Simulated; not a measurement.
# Al3Cu2 (P-3m1), ideal shear of a crystal plane

Computed with DFT PBEsol, scalar-relativistic, plane waves, PAW. The runs took a 420 eV cutoff, a Γ-centred 13×13×5 mesh and Gaussian smearing (0.15 eV). No spin polarisation. Energies are free energies at this smearing, counted from the undisturbed cell; pressure is positive in compression.

The undisturbed cell (relaxed at this level; it needn't be the usual structure):

```xyz
10
Lattice="-2.0493 -3.5495 0.0000 2.0493 -3.5495 0.0000 0.0000 0.0000 9.9642" Properties=species:S:1:pos:R:3 pbc="T T T"
Al    0.0000    0.0000    7.4732
Al    0.0000    0.0000    2.4911
Al    0.0000   -4.7326    9.2244
Al    0.0000   -4.7326    4.2423
Al    0.0000   -2.3663    0.7398
Al    0.0000   -2.3663    5.7219
Cu    0.0000   -4.7326    1.7053
Cu    0.0000   -4.7326    6.6874
Cu    0.0000   -2.3663    8.2589
Cu    0.0000   -2.3663    3.2768
```

The cut lies on the cell's a–b face, a (0 0 1) plane (indices in the standard cell, whose axes needn't be the Cartesian ones shown) of area 14.55 Å², between layers 1.48 Å apart. Vector c is tilted by f times 1·a + 1·b (length 7.099 Å) with the atoms' Cartesian places fixed: one unrelaxed fault a cell. The traction is dγ/du, the slope of γ against the slip u in Å.

```csv
f,γ (mJ/m²),traction (GPa)
0.0000,0,0.0
0.0833,594,24.5
0.1667,3635,84.3
0.2500,10197,119.2
0.3333,14411,0.1
0.4167,10227,-117.5
0.5000,3917,-77.6
0.5833,1354,-16.3
0.6667,1043,-0.1
0.8333,738,-6.7
```

**Question.** Read off the first barrier and the stress needed to climb it, and compare with Frenkel's sinusoid.

**Answer.** The first sampled maximum lies at f = 0.333, a slip of 2.37 Å, with γ ≈ 14411 mJ/m², which stands in for the unstable fault energy γ_us, and the steepest sampled slope before it is 119.2 GPa. A sinusoid γ = γ_us sin²(πu/λ) with its maximum there has λ = 4.73 Å and a largest slope πγ_us/λ = 95.7 GPa (1 mJ/m² per Å = 0.01 GPa). The stand-in is too high: a rotation axis of order three or more passes through this point, so the curvature is the same in every direction of the plane and the point is a peak of the γ-surface, which slip goes round.

**Question.** Is there a metastable fault on this line?

**Answer.** Apart from points where γ returns to about zero, no local minimum shows among the samples, so at this sampling the line offers no fault for a dislocation to split on; a fault can still lie off the line.

The cut is rigid; relaxing the faces lowers these energies and usually the stresses.

In a metal these slopes depend on the k mesh and the smearing.

Cost: 10 runs of about 10 core-minutes in all, on Intel Xeon 6975P-C (Granite Rapids) (shared hosts).